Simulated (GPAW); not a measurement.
GaP:

```xyz
4
Lattice="3.8417 0.0000 0.0000 -1.9209 3.3270 0.0000 0.0000 0.0000 6.3329" Properties=species:S:1:pos:R:3 pbc="T T T"
Ga    0.0000    2.2180    0.0003
Ga    1.9209    1.1090    3.1668
P     0.0000    2.2180    2.3682
P     1.9209    1.1090    5.5346
```

Measurements of this composition are mostly on another form, of space group No. 216.

| Item | Value |
| --- | --- |
| Program | GPAW 26.7.0 |
| Task | relaxation of cell and atoms |
| Functional | PBE |
| Dispersion | D3(BJ) |
| Potentials or basis | GPAW PAW data sets (gpaw-data 1.2.1) |
| Cutoff | 600 eV |
| Basis | pw |
| k mesh | 6 × 6 × 3 |
| Occupations | fermi-dirac, width 0.05 eV |
| Spin | no spin polarisation |

At the start: pressure 1.9 GPa; volume 20.24 Å³/atom.

Q: How do energy, volume and symmetry change on relaxing?

A: Over 6 steps the energy falls by 2.4 meV/atom and the volume is 20.67 Å³/atom (+2.2 %); space group P6_3mc (No. 186, to 0.05 Å).

The path:
| step | energy change (eV) | largest force (eV/Å) | pressure (GPa) | volume (Å³) |
| --- | --- | --- | --- | --- |
| 1 | 0.0000 | 0.0185 | 1.86 | 80.94 |
| 2 | -0.0016 | 0.0134 | 1.70 | 81.09 |
| 3 | -0.0043 | 0.0049 | 1.38 | 81.36 |
| 4 | -0.0071 | 0.0048 | 0.95 | 81.74 |
| 5 | -0.0091 | 0.0119 | 0.45 | 82.20 |
| 6 | -0.0098 | 0.0123 | -0.07 | 82.70 |

Final structure:
```
CELL_PARAMETERS angstrom
3.86944 0.00000 0.00000
-1.93472 3.35103 0.00000
0.00000 0.00000 6.37789
ATOMIC_POSITIONS crystal
Ga 0.33333 0.66667 0.00022
Ga 0.66667 0.33333 0.50022
P 0.33333 0.66667 0.37378
P 0.66667 0.33333 0.87378
```

Caveat: the data sets keep Ga 3d, Li 1s and Be 1s frozen, and some such compounds lay over 1.5 % in volume off other programs; the real-space grid changes only in steps as the cell moves; an odd mesh through Γ misses points on the zone boundary, where band edges often lie.

The PBE+D3(BJ) cell relaxation behind this (4 atoms in its input) took 53 s of wall time on one thread of Intel Xeon Platinum 8488C (Sapphire Rapids). The host was shared with other jobs, which can slow a run.
